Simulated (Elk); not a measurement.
# ZrS (Fm-3m) in Elk: a series of runs

Runs on ZrS. Level: TB-mBJ. Tasks: bands dos, band structure.

All numbers are computed with Elk 11.2.3 (patched build); they aren't measurements. Logs are shortened: lines on timing, memory, paths and dates and some standing lists are left out, and cuts for length are marked.

## (1) The crystal as given

It takes space group Fm-3m (No. 225, cubic). Conventional cell: a = 5.250 Å, b = 5.250 Å, c = 5.250 Å, α = 90.00°, β = 90.00°, γ = 90.00°. Zr (site symmetry m-3m) has 6 S at 2.62 Å as nearest neighbours. Around S (site symmetry m-3m) lie 6 Zr at 2.62 Å.

## (2) Bands dos, TB-mBJ

Input file elk.in:

```
tasks
  0
  21
  10

xctype
  100 208 12

rgkmax
  8.0

gmaxvr
  14.0

lmaxapw
  9

lmaxo
  8

nrmtscf
  1.5

nempty
  8

epsengy
  1e-05

maxscl
  120

stype
  3

swidth
  0.001837466

mixtype
  1

beta0
  0.15

metagga
  .true.

wplot
  200 100 1
  -0.6 0.5

plot1d
  10 80
  0.0 0.0 0.0
  0.5 0.0 0.5
  0.5 0.25 0.75
  0.375 0.375 0.75
  0.0 0.0 0.0
  0.5 0.5 0.5
  0.625 0.25 0.625
  0.5 0.25 0.75
  0.5 0.5 0.5
  0.375 0.375 0.75

sppath
  './'

avec
  0.00000000000 4.96053107714 4.96053107714
  4.96053107714 0.00000000000 4.96053107714
  4.96053107714 4.96053107714 0.00000000000

atoms
  2
  'Zr.in'
  1
  0.0000000000 0.0000000000 0.0000000000   0.000 0.000 0.000
  'S.in'
  1
  0.5000000000 0.5000000000 0.5000000000   0.000 0.000 0.000

ngridk
  9 9 9
```

Input file Zr.in:

```
 'Zr'                                       : spsymb
 'zirconium'                                : spname
  -40.0000                                  : spzn
   166291.1793                              : spmass
  0.316228E-06    2.5700    45.9575    600    : rminsp, rmt, rmaxsp, nrmt
  14                                        : nstsp
   1   0   1   2.00000  T                   : nsp, lsp, ksp, occsp, spcore
   2   0   1   2.00000  T
   2   1   1   2.00000  T
   2   1   2   4.00000  T
   3   0   1   2.00000  T
   3   1   1   2.00000  T
   3   1   2   4.00000  T
   3   2   2   4.00000  T
   3   2   3   6.00000  T
   4   0   1   2.00000  F
   4   1   1   2.00000  F
   4   1   2   4.00000  F
   4   2   2   2.00000  F
   5   0   1   2.00000  F
   1                                        : apword
    0.1500   0  F                           : apwe0, apwdm, apwve
   0                                        : nlx
   5                                        : nlorb
   0   2                                    : lorbl, lorbord
    0.1500   0  F                           : lorbe0, lorbdm, lorbve
    0.1500   1  F
   1   2                                    : lorbl, lorbord
    0.1500   0  F                           : lorbe0, lorbdm, lorbve
    0.1500   1  F
   2   2                                    : lorbl, lorbord
    0.1500   0  F                           : lorbe0, lorbdm, lorbve
    0.1500   1  F
   0   2                                    : lorbl, lorbord
    0.1500   0  F                           : lorbe0, lorbdm, lorbve
   -2.0002   0  T
   1   2                                    : lorbl, lorbord
    0.1500   0  F                           : lorbe0, lorbdm, lorbve
   -1.1708   0  T
```

Input file S.in:

```
 'S'                                        : spsymb
 'sulphur'                                  : spname
  -16.0000                                  : spzn
   58450.91931                              : spmass
  0.500000E-06    2.1700    35.5775    400    : rminsp, rmt, rmaxsp, nrmt
   7                                        : nstsp
   1   0   1   2.00000  T                   : nsp, lsp, ksp, occsp, spcore
   2   0   1   2.00000  T
   2   1   1   2.00000  T
   2   1   2   4.00000  T
   3   0   1   2.00000  F
   3   1   1   2.00000  F
   3   1   2   2.00000  F
   1                                        : apword
    0.1500   0  F                           : apwe0, apwdm, apwve
   0                                        : nlx
  4    : nlorb
   0   2                                    : lorbl, lorbord
    0.1500   0  F                           : lorbe0, lorbdm, lorbve
    0.1500   1  F
   1   2                                    : lorbl, lorbord
    0.1500   0  F                           : lorbe0, lorbdm, lorbve
    0.1500   1  F
   0   2                                    : lorbl, lorbord
    0.1500   0  F                           : lorbe0, lorbdm, lorbve
   -0.6346   0  T
   2   2
    0.3000   0  F
    0.3000   1  F
```

Potentials or basis: APW+lo.

Command:

```bash
$ OMP_NUM_THREADS=2 elk
```

INFO.OUT:

```text
┌─────────────────────────┐
│ Elk code version 11.2.3 │
└─────────────────────────┘

All units are atomic (Hartree, Bohr, etc.)

┌─────────────────────────────────────────────────┐
│ Ground-state run starting from atomic densities │
└─────────────────────────────────────────────────┘

Lattice vectors :
   0.000000000       4.960531077       4.960531077
   4.960531077       0.000000000       4.960531077
   4.960531077       4.960531077       0.000000000

Reciprocal lattice vectors :
 -0.6333178050      0.6333178050      0.6333178050
  0.6333178050     -0.6333178050      0.6333178050
  0.6333178050      0.6333178050     -0.6333178050

Unit cell volume      :    244.1262725
Brillouin zone volume :    1.016073407

Muffin-tin inner radius fraction :   0.1000000000E-01

Nuclei treated as point charges

Species : 1 (Zr)
 parameters loaded from : Zr.in
 name : zirconium
 nuclear charge    :   -40.00000000
 electronic charge :    40.00000000
 atomic mass :    166291.1793
 muffin-tin radius :    2.570000000
 number of radial points in muffin-tin :   1797
 inner part over the whole radius :   0.9936226396E-02
 number on inner part of muffin-tin    :   1186
 approximate nuclear radius :   0.8202877663E-04
 number of mesh points to nuclear radius :    425
 atomic positions (lattice), magnetic fields (Cartesian) :
  1 :   0.00000000  0.00000000  0.00000000    0.00000000  0.00000000  0.00000000

Species : 2 (S)
 parameters loaded from : S.in
 name : sulphur
 nuclear charge    :   -16.00000000
 electronic charge :    16.00000000
 atomic mass :    58450.91931
 muffin-tin radius :    2.170000000
 number of radial points in muffin-tin :   1197
 inner part over the whole radius :   0.9938670401E-02
 number on inner part of muffin-tin    :    785
 approximate nuclear radius :   0.6195814986E-04
 number of mesh points to nuclear radius :    262
 atomic positions (lattice), magnetic fields (Cartesian) :
  1 :   0.50000000  0.50000000  0.50000000    0.00000000  0.00000000  0.00000000

Total number of atoms per unit cell :    2
Total muffin-tin volume :    113.9053783
 ratio of muffin-tin to unit cell volume :   0.4665838590

Spin treatment :
 spin-unpolarised

Number of Bravais lattice symmetries :   48
Number of crystal symmetries         :   48
Crystal has inversion symmetry
Real symmetric eigensolver will be used

k-point grid :      9     9     9
k-point offset :    0.000000000       0.000000000       0.000000000
k-point set is reduced with full crystal symmetry group
Total number of k-points :       35

Muffin-tin radius times maximum |G+k| :    8.000000000
 using average radius
Maximum |G+k| for APW functions       :    3.375527426
Maximum (1/2)|G+k|²                   :    5.697092702
Maximum |G| for potential and density :    16.00000000
Constant for pseudocharge density :   10
 order of it for each species :   17  17
 order of it for pair densities of each species (exact exchange by exxq0 0: 19) :   15  11
Radial integration step length :    1

G-vector grid sizes :     36    36    36
Number of G-vectors :    16865

Maximum angular momentum used for
 APW functions            :    9
 outer part of muffin-tin :    8
 inner part of muffin-tin :    2

Total nuclear charge    :   -56.00000000
Total core charge       :    38.00000000
Total valence charge    :    18.00000000
Total excess charge     :    0.000000000
Total electronic charge :    56.00000000

Effective Wigner radius, rₛ :    1.013396254

Number of empty states         :     16
Total number of valence states :     26
Total number of core states    :     38

Third-order local-orbitals added for an l without core states : T
Total number of local-orbitals :     28

Using Libxc version 7.0.0
Exchange-correlation functional :    100   208    12
 mgga_x_tb09; lda_c_pw
 gradient requirement :    6
 meta-GGA
 potential-only functional

Smearing type :    3
 Fermi-Dirac
Smearing width :   0.1837466000E-02
Effective electronic temperature (K) :    580.2258717

Mixing type :    1
 Adaptive linear mixing

Kohn-Sham potential initialised from atomic data

┌──────────────────────────────┐
│ Self-consistent loop started │
└──────────────────────────────┘

┌─────────────────┐
│ Loop number : 1 │
└─────────────────┘

Energies :
 Fermi                       :    -0.27255720232223
 sum of occupied eigenvalues :     -2499.5250720812
 electron kinetic            :      4191.9754275938
 core electron kinetic       :      4089.8010167660
 Coulomb                     :     -8110.6052962381
 Coulomb potential           :     -6336.8277330792
 nuclear-nuclear             :     -499.15835361753
 electron-nuclear            :     -8897.4070302231
 Madelung                    :     -4942.1914296985
 xc potential                :     -354.67276659570
 exchange                    :      0.0000000000000
 correlation                 :      0.0000000000000
 electron entropic           :    -0.14747023761196E-02
 total energy                :     -3918.6313433467

Density of states at Fermi energy :    134.2193507
 (states/Hartree/unit cell)

Estimated indirect band gap :   0.4658108320E-03
 from k-point 19 to k-point 32
Estimated direct band gap   :   0.6317324183E-02
 at k-point 19

Charges :
 core                        :    38.00000000
 valence                     :    18.00000000
 interstitial                :    1.763546553
 muffin-tins (core leakage)
  species : 1 (Zr)
   atom 1                    :    38.83894935     (  0.4123726818E-06)
  species : 2 (S)
   atom 1                    :    15.39750409     (  0.2250801687E-04)
 total in muffin-tins        :    54.23645345
 total calculated charge     :    55.99979129
 total charge                :    56.00000000
 error                       :   0.2087107204E-03

Tran-Blaha '09 constant c :    1.364218084

┌─────────────────┐
│ Loop number : 2 │
└─────────────────┘

Energies :
 Fermi                       :     0.30103401659406E-01
 sum of occupied eigenvalues :     -2431.7490973349
 electron kinetic            :      4142.8568306596
 core electron kinetic       :      4054.8814203762
 Coulomb                     :     -8048.9035844167
 Coulomb potential           :     -6320.0695290602
 nuclear-nuclear             :     -499.15835361753
 electron-nuclear            :     -8790.0120673406
 Madelung                    :     -4888.8688198866
 xc potential                :     -254.53639893436
 exchange                    :      0.0000000000000
 correlation                 :      0.0000000000000
 electron entropic           :    -0.70880860562310E-03
 total energy                :     -3906.0474625656

Density of states at Fermi energy :    64.46153198
 (states/Hartree/unit cell)

Estimated indirect band gap :   0.2968705774E-02
 from k-point 31 to k-point 24
Estimated direct band gap   :   0.1090727528E-01
 at k-point 7

Charges :
 core                        :    38.00000000
 valence                     :    18.00000000
 interstitial                :    2.572507053
 muffin-tins (core leakage)
  species : 1 (Zr)
   atom 1                    :    38.19068112     (  0.1324443122E-05)
  species : 2 (S)
   atom 1                    :    15.23681183     (  0.4082921774E-04)
 total in muffin-tins        :    53.42749295
 total calculated charge     :    55.99978960
 total charge                :    56.00000000
 error                       :   0.2104008676E-03

Tran-Blaha '09 constant c :    1.252023444

RMS change in Kohn-Sham potential (target) :    253.3836169     (   1000000.000    )
Absolute change in total energy (target)   :    12.58388078     (  0.1000000000E-05)

[... 14 loops left out; their totals and residuals stand in TOTENERGY.OUT and RMSDVS.OUT ...]

┌──────────────────┐
│ Loop number : 17 │
└──────────────────┘

Energies :
 Fermi                       :     0.40499594495883
 sum of occupied eigenvalues :     -2358.1712310536
 electron kinetic            :      4123.3859748362
 core electron kinetic       :      4043.4919153327
 Coulomb                     :     -7981.6804561946
 Coulomb potential           :     -6291.4097581139
 nuclear-nuclear             :     -499.15835361753
 electron-nuclear            :     -8684.2652909924
 Madelung                    :     -4835.9755771376
 xc potential                :     -190.14744777599
 exchange                    :      0.0000000000000
 correlation                 :      0.0000000000000
 electron entropic           :    -0.49614435334858E-03
 total energy                :     -3858.2949775027

Density of states at Fermi energy :    45.83686455
 (states/Hartree/unit cell)

Estimated indirect band gap :   0.2578027563E-02
 from k-point 9 to k-point 2
Estimated direct band gap   :   0.1123105068E-01
 at k-point 7

Charges :
 core                        :    38.00000000
 valence                     :    18.00000000
 interstitial                :    3.403084750
 muffin-tins (core leakage)
  species : 1 (Zr)
   atom 1                    :    37.92571873     (  0.3175516575E-05)
  species : 2 (S)
   atom 1                    :    14.67119652     (  0.7958584704E-04)
 total in muffin-tins        :    52.59691525
 total calculated charge     :    55.99977902
 total charge                :    56.00000000
 error                       :   0.2209752960E-03

Tran-Blaha '09 constant c :    1.174454371

RMS change in Kohn-Sham potential (target) :   0.1664345360E-01 (   1000000.000    )
Absolute change in total energy (target)   :   0.2308288458E-06 (  0.1000000000E-05)

Convergence targets achieved

┌──────────────────┐
│ Loop number : 18 │
└──────────────────┘

Energies :
 Fermi                       :     0.40499581661063
 sum of occupied eigenvalues :     -2358.1712419226
 electron kinetic            :      4123.3859745542
 core electron kinetic       :      4043.4919179425
 Coulomb                     :     -7981.6804678515
 Coulomb potential           :     -6291.4097576714
 nuclear-nuclear             :     -499.15835361753
 electron-nuclear            :     -8684.2653170357
 Madelung                    :     -4835.9755890159
 xc potential                :     -190.14745880549
 exchange                    :      0.0000000000000
 correlation                 :      0.0000000000000
 electron entropic           :    -0.49614486765696E-03
 total energy                :     -3858.2949894422

Density of states at Fermi energy :    45.83692514
 (states/Hartree/unit cell)

Estimated indirect band gap :   0.2578031799E-02
 from k-point 9 to k-point 2
Estimated direct band gap   :   0.1123106686E-01
 at k-point 7

Charges :
 core                        :    38.00000000
 valence                     :    18.00000000
 interstitial                :    3.403084584
 muffin-tins (core leakage)
  species : 1 (Zr)
   atom 1                    :    37.92571999     (  0.3175515641E-05)
  species : 2 (S)
   atom 1                    :    14.67119543     (  0.7958584783E-04)
 total in muffin-tins        :    52.59691542
 total calculated charge     :    55.99977902
 total charge                :    56.00000000
 error                       :   0.2209752379E-03

Tran-Blaha '09 constant c :    1.174454370

┌──────────────────────────────┐
│ Self-consistent loop stopped │
└──────────────────────────────┘

Wrote STATE.OUT
```

Wall time 63 s (2 threads of Arm Neoverse V2, shared host); peak memory 0.15 GiB.

What came out:

| Item | Value |
| --- | --- |
| Band gap along the path | none (metal or under the smearing width) |
| Density of states at the Fermi level | 1.68 states/eV per cell |

Levels at the corners of the path, in eV from the Fermi level:
```
point  band 5  band 6  band 7  band 8  band 9  band 10  band 11  band 12  band 13  band 14
    Γ  -16.06   -3.82   -3.82   -3.82   -1.29    -1.29    -1.29    -0.72    -0.72     2.47
    X  -15.27   -6.40   -4.72   -4.72   -3.26     0.41     2.28     2.28     2.88     3.48
    W  -14.98   -6.29   -6.04   -6.04    0.06     0.06     1.81     2.29     2.30     7.80
    K  -15.00   -6.41   -6.26   -5.51   -1.37     1.73     1.94     2.42     2.43     5.36
    Γ  -16.06   -3.82   -3.82   -3.82   -1.29    -1.29    -1.29    -0.72    -0.72     2.47
    L  -14.59   -8.04   -6.16   -6.16    1.44     1.44     1.79     2.23     5.51     5.51
    U  -15.00   -6.41   -6.26   -5.51   -1.37     1.73     1.94     2.42     2.43     5.36
    W  -14.98   -6.29   -6.04   -6.04    0.06     0.06     1.81     2.29     2.30     7.80
    L  -14.59   -8.04   -6.16   -6.16    1.44     1.44     1.79     2.23     5.51     5.51
    K  -15.00   -6.41   -6.26   -5.51   -1.37     1.73     1.94     2.42     2.43     5.36
```

States per cell in windows of 0.5 eV (zero at the Fermi level; states under -8 eV left out):
```
from (eV)  total  Zr1_d  S2_p  S2_d  Zr1_p  Zr1_s  S2_s
     -8.0   0.13   0.01  0.05  0.00   0.00   0.01  0.00
     -7.5   0.80   0.06  0.34  0.00   0.01   0.05  0.00
     -7.0   0.71   0.05  0.31  0.00   0.03   0.03  0.00
     -6.5   1.33   0.17  0.63  0.00   0.04   0.01  0.00
     -6.0   1.62   0.22  0.80  0.01   0.05   0.01  0.00
     -5.5   0.89   0.10  0.46  0.00   0.03   0.00  0.00
     -5.0   0.46   0.04  0.25  0.00   0.01   0.00  0.00
     -4.5   0.06   0.00  0.04  0.00   0.00   0.00  0.00
     -4.0   0.00   0.00  0.00  0.00   0.00   0.00  0.00
     -3.5   0.01   0.00  0.00  0.00   0.00   0.00  0.00
     -3.0   0.06   0.02  0.00  0.00   0.00   0.00  0.00
     -2.5   0.13   0.06  0.01  0.01   0.00   0.00  0.00
     -2.0   0.28   0.13  0.02  0.02   0.00   0.00  0.00
     -1.5   0.34   0.17  0.02  0.02   0.00   0.00  0.00
     -1.0   0.45   0.23  0.03  0.03   0.00   0.00  0.00
     -0.5   0.80   0.44  0.05  0.05   0.00   0.00  0.00
      0.0   0.60   0.35  0.03  0.04   0.00   0.00  0.00
      0.5   0.90   0.57  0.04  0.05   0.00   0.00  0.01
      1.0   1.67   1.12  0.08  0.06   0.01   0.01  0.01
      1.5   1.36   0.92  0.08  0.05   0.01   0.03  0.01
      2.0   1.08   0.76  0.06  0.04   0.01   0.01  0.01
      2.5   0.87   0.47  0.05  0.06   0.02   0.02  0.04
      3.0   0.70   0.34  0.04  0.04   0.02   0.02  0.04
      3.5   0.52   0.21  0.04  0.04   0.03   0.01  0.03
      4.0   0.41   0.11  0.03  0.04   0.02   0.02  0.02
      4.5   0.30   0.07  0.04  0.03   0.01   0.02  0.02
      5.0   0.74   0.22  0.10  0.08   0.04   0.04  0.02
      5.5   0.60   0.12  0.06  0.08   0.04   0.04  0.02
      6.0   0.15   0.02  0.01  0.02   0.01   0.01  0.00
      6.5   0.35   0.07  0.04  0.06   0.02   0.01  0.00
      7.0   1.10   0.21  0.13  0.19   0.06   0.04  0.00
      7.5   0.76   0.13  0.07  0.14   0.04   0.02  0.00
```

Caveat: this is a model potential without an energy functional, so only levels have meaning.

## (3) Band structure, TB-mBJ, spin-orbit coupling, no magnetisation

elk.in, as its differences from that of step 2:

```diff
@@ -3,3 +3,2 @@
   21
-  10
 
@@ -24,3 +23,3 @@
 nempty
-  8
+  12
 
@@ -38,2 +37,8 @@
 
+spinorb
+  .true.
+
+cmagz
+  .true.
+
 mixtype
@@ -46,6 +51,2 @@
   .true.
-
-wplot
-  200 100 1
-  -0.6 0.5
 
@@ -82,2 +83,2 @@
 ngridk
-  9 9 9
+  6 6 6
```

Zr.in is that of step 2.

S.in is that of step 2.

Potentials or basis: APW+lo.

Command:

```bash
$ OMP_NUM_THREADS=2 elk
```

Run time: 3.1 min. Hardware: 2 threads of Arm Neoverse V2, shared host; peak memory 0.44 GiB.

The run converged. Its results:

| Quantity | Value |
| --- | --- |
| Band gap along the path | none (metal or under the smearing width) |
| Density of states at the Fermi level | 2.29 states/eV per cell |

Levels at the corners of the path, in eV from the Fermi level:
```csv
point,band 15,band 16,band 17,band 18,band 19,band 20,band 21,band 22
Γ,-3.90,-3.90,-1.44,-1.44,-1.44,-1.44,-1.38,-1.38
X,-4.78,-4.78,-3.39,-3.39,0.28,0.28,2.11,2.11
W,-6.14,-6.14,-0.09,-0.09,-0.05,-0.05,1.68,1.68
K,-5.64,-5.64,-1.50,-1.50,1.59,1.59,1.81,1.81
Γ,-3.90,-3.90,-1.44,-1.44,-1.44,-1.44,-1.38,-1.38
L,-6.28,-6.28,1.30,1.30,1.31,1.31,1.67,1.67
U,-5.64,-5.64,-1.50,-1.50,1.59,1.59,1.81,1.81
W,-6.14,-6.14,-0.09,-0.09,-0.05,-0.05,1.68,1.68
L,-6.28,-6.28,1.30,1.30,1.31,1.31,1.67,1.67
K,-5.64,-5.64,-1.50,-1.50,1.59,1.59,1.81,1.81
```

Caveat: this is a model potential without an energy functional, so only levels have meaning; spin-orbit coupling enters by a second variation, which tends to give splittings of heavy p shells too low and no reliable volumes.
